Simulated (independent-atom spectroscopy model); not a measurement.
## Ion backscattering of V₂Cd₂O₇

Material: V₂Cd₂O₇, density 4.666 g/cm³ (from a DFT-relaxed cell). Calculated for a thin film: kinematic factor at the mean atomic weight, Rutherford cross section in the laboratory frame with L'Ecuyer screening, area = atoms × cross section. Energy loss, isotope splitting and nuclear resonances are left out, resolution is ideal, and atoms about as light as the ion give no peak.

Input settings:

```yaml
task: "rbs"
elements: ["V", "Cd", "O"]
counts: [2, 2, 7]
density: 4.666   # g/cm^3
ion: "He"
ion_energy: 2.0   # MeV
scattering_angle: 150   # deg
```

Conditions: 2 MeV ⁴He ions, scattering angle 150°.

```
energy (keV)  assignment  relative intensity  kinematic factor  cross section (b/sr)
         770           O                 8.8            0.3848                0.0850
        1491           V                22.9            0.7454                 0.776
        1751          Cd               100.0            0.8755                  3.39
```
